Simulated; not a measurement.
The system is CuO (Tenorite).

```xyz
4
Lattice="2.3447 -1.7134 0.0000 2.3447 1.7134 0.0000 -0.8606 0.0000 5.0594" Properties=species:S:1:pos:R:3 pbc="T T T"
Cu    0.7420   -0.8457    2.5297
Cu    1.1723    0.8457    0.0000
O     1.6421    0.2841    3.8133
O     2.0724   -0.2841    1.2836
```

* Program: an electronic-structure code
* Task: relaxation of cell and atoms
* Functional: PBEsol
* Potentials or basis: built-in PAW
* Cutoff: 420 eV (not typed: the program's choice for these potentials)
* k mesh: 10 × 10 × 5
* Occupations: fermi-dirac, width 0.05 eV
* Spin: no spin polarisation

At the start: volume 10.16 Å³/atom.

Q: How do energy, volume and symmetry change on relaxing?

A: It ends after 20 steps and the volume is 10.67 Å³/atom (+4.9 %); space group P4_2/mmc (No. 131, to 0.05 Å).

The path:
| step | energy change (eV) | largest force (eV/Å) | volume (Å³) |
| --- | --- | --- | --- |
| 1 | 0.0000 | 0.7569 | 40.65 |
| 2 | -0.0414 | 0.6039 | 40.72 |
| 3 | -0.1162 | 0.1298 | 41.29 |
| 4 | -0.1311 | 0.0150 | 41.23 |
| 5 | -0.1342 | 0.0043 | 41.61 |
| 6 | -0.1346 | 0.0028 | 41.82 |
| 7 | -0.1346 | 0.0002 | 41.81 |
| 8 | -0.1639 | 0.0018 | 41.81 |
| 9 | -0.1765 | 0.0337 | 42.14 |
| 10 | -0.1791 | 0.0431 | 42.44 |
| 11 | -0.1798 | 0.0011 | 42.48 |
| 12 | -0.1903 | 0.0017 | 42.48 |
| 13 | -0.1929 | 0.0008 | 42.60 |
| 14 | -0.1931 | 0.0029 | 42.63 |
| 15 | -0.1951 | 0.0029 | 42.63 |
| 16 | -0.1955 | 0.0092 | 42.65 |
| 17 | -0.1955 | 0.0003 | 42.66 |
| 18 | -0.1958 | 0.0004 | 42.66 |
| 19 | -0.1959 | 0.0001 | 42.66 |
| 20 | -0.1958 | 0.0001 | 42.66 |

Final structure:
```yaml
crystal:
  lattice:
    - [2.04571, -2.04236, 0.16163]
    - [2.04571, 2.04236, 0.16163]
    - [-0.40206, 0.00000, 5.07377]
  atoms:
    - { symbol: Cu, position: [0.49425, 0.99425, 0.50185] }
    - { symbol: Cu, position: [0.99425, 0.49425, 0.00185] }
    - { symbol: O, position: [0.49419, 0.49431, 0.75185] }
    - { symbol: O, position: [0.49431, 0.49419, 0.25185] }
```

Caveat: the plane-wave basis is chosen anew once the cell has moved, so the energies of steps on either side of that aren't comparable; the pressure holds a Pulay correction of +0.7 GPa for the finite cutoff; the run has no spin polarisation; the PAW data sets come from PBE, with cores solved anew for the run's functional, which leaves a small shift of forces and pressure.

Time and hardware: the PBEsol cell relaxation behind this (4 atoms in its input) took 3.7 min of wall time on 2 threads of Arm Neoverse V1, with a peak memory of 0.42 GiB. Launch command: `dft run input.yaml --threads 2 --pin off --max-ram 5632MiB --backend cpu --events-out ev --progress --plain --runs-dir out`. The host was shared, and the program was a development build.
